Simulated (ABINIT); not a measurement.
A run of ABINIT 10.8.3 (patched build) is set up as follows.

run.abi

```
# Pseudopotentials
pp_dirpath "./"
pseudos "Sb.upf, Y.upf"

# Structure
acell 8.2713141937 8.2713141937 8.2713141937
rprim
     0.0000000000     0.7071067812     0.7071067812
     0.7071067812     0.0000000000     0.7071067812
     0.7071067812     0.7071067812     0.0000000000
ntypat 2
znucl 51 39
natom 2
typat 1 2
chkprim 0
chksymtnons 0
tolsym 1.0e-6
xred
            0.0            0.0            0.0
            1/2            1/2            1/2

# Plane-wave basis
ecut 40.0
ecutsm 0.5

# k points
kptopt 1
ngkpt 6 6 6
nshiftk 1
shiftk 0.0 0.0 0.0

# Exchange and correlation
ixc -116133

# Bands and occupations
nband 17
occopt 3
tsmear 0.00183747

# SCF cycle
nstep 80
tolvrs 1.0e-12

# Output
iomode 3
prteig 0
prtebands 0
prtwf 0
prtden 0

# Relaxation
ionmov 2
optcell 2
ntime 50
tolmxf 2.0e-5
dilatmx 1.08
```

Potentials or basis: PseudoDojo NC SR PBEsol v0.4.1 standard.

The run is started by

```sh
$ mpirun --bind-to none -np 4 abinit run.abi > log 2>&1
```

(1) Estimate the relaxed volume.

(2) Predict the relaxed cell.

(3) What does it give for the space group after relaxing (to 0.05 Å)?

## Answers

(1) 28.63 Å³/atom.

(2) a = 4.326 Å, b = 4.326 Å, c = 4.326 Å, α = 60.00°, β = 60.00°, γ = 60.00°.

(3) Fm-3m (No. 225).

A run of the PBEsol cell relaxation behind this (2 atoms in its input) took 1.8 min (wall time) on 4 MPI ranks of AMD EPYC 7R43 (Zen 3). The host was shared with other jobs.
